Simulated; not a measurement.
# AlGaP2: a single-point run

Wanted: a converged single-point run for AlGaP2, and a check of what comes out. The structure is shown as the input types it.

Program: an electronic-structure code. Level of theory: density functional or hybrid calculation with the settings of its input, plane waves (as first typed). These are calculated values, not measurements.

## 1. The starting structure

The structure is tetragonal, space group P-4m2 (No. 115). The conventional cell has a = 3.868 Å, b = 3.868 Å, c = 5.459 Å, α = 90.00°, β = 90.00°, γ = 90.00°. Al (site symmetry -4m2) is surrounded by 4 P at 2.37 Å. Ga (site symmetry -4m2) has 4 P at 2.37 Å as nearest neighbours. P (site symmetry 2mm) is surrounded by 2 Al at 2.37 Å and 2 Ga at 2.37 Å.

As a file:

```
Al Ga P
1.0
     3.86789    0.00000    0.00000
     0.00000    3.86789    0.00000
     0.00000    0.00000    5.45871
Al Ga P
1 1 2
Direct
  0.50000 0.50000 0.50000
  0.00000 0.00000 0.00000
  0.00000 0.50000 0.25019
  0.50000 0.00000 0.74981
```

## 2. Input and run

input.yaml

```yaml
crystal:
  lattice:
    - [3.8678886773, 0.0, 0.0]
    - [0.0, 3.8678886773, 0.0]
    - [0.0, 0.0, 5.4587084973]
  atoms:
    - { symbol: Al, position: [0.5, 0.5, 0.5] }
    - { symbol: Ga, position: [0.0, 0.0, 0.0] }
    - { symbol: P, position: [0.0, 0.5, 0.2501868853] }
    - { symbol: P, position: [0.5, 0.0, 0.7498131147] }
kpoints:
  mp_grid: { grid: [4, 4, 4] }
hamiltonian:
  xc: pbe
scf:
  occupations: { method: fixed }
  n_extra_bands: 5
  mixing: { beta: 1.9 }
  max_iter: 85
output:
  forces: true
  stress: true
  eigenvalues: true
```

On the command line:

```
$ dft run input.yaml --threads 4 --pin off --max-ram 4608MiB --backend cpu --events-out ev --progress --plain --runs-dir out
```

Q: Will this input give a usable result? If not, why, and what should change?

The run ended at the input check. Its message: «invalid value for `scf.mixing.beta`: must be finite and in (0, 1]; got 1.9»

In the input, scf.mixing.beta is 1.9. The program checks this value's range before starting, and it fails the check.

The cure: delete scf.mixing.beta (the default then holds).
